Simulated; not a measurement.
# ZnNi, one cell by several methods

```
Zn Ni
1.0
     2.75418    0.00000    0.00000
     0.00000    2.75418    0.00000
     0.00000    0.00000    3.21400
Zn Ni
1 1
Direct
  0.50000 0.50000 0.50000
  0.00000 0.00000 0.00000
```

Atom numbers follow the list: Zn1, Ni2.

The geometry is COD entry 1538139, unchecked; take it as a test cell. It is an old determination, and later ones may differ.

Levels of theory: DFT, PBE, PAW with the program's default frozen-core files, fully relativistic files with spin-orbit coupling; DFT, PBE, all-electron LAPW, Dirac equation with spin-orbit coupling.

For PAW: a Γ-centred 15×15×13 k mesh, Fermi–Dirac smearing of 0.05 eV, cutoff 420 eV, spin-polarised from start moments Ni2 1.5 μB, magnetisation along z, ending with a spin moment of 0.00 μB in the cell. LAPW targets a basis error of 1 meV/atom. The runs share mesh, smearing and spin set-up. Plane-wave (PAW) pressures include the program's estimate of the Pulay term.

Stress and pressure are positive in compression.

Levels count from the Fermi level.

```
                      quantity     PAW    LAPW
                pressure (GPa)   -1.35   -1.35
               stress xx (GPa)   -1.82   -1.82
               stress zz (GPa)   -0.41   -0.41
highest filled level at A (eV)  -0.334  -0.334
  lowest empty level at A (eV)   4.869   4.865
highest filled level at M (eV)  -0.339  -0.339
  lowest empty level at M (eV)   4.306   4.305
highest filled level at Z (eV)  -0.755  -0.755
  lowest empty level at Z (eV)  13.515  13.522
```

Timing: of two timed runs behind this (inputs of 2 atoms), the shorter took 96 s of wall time and the longer 9.8 min, on one thread (processor not recorded). The program was a development build.
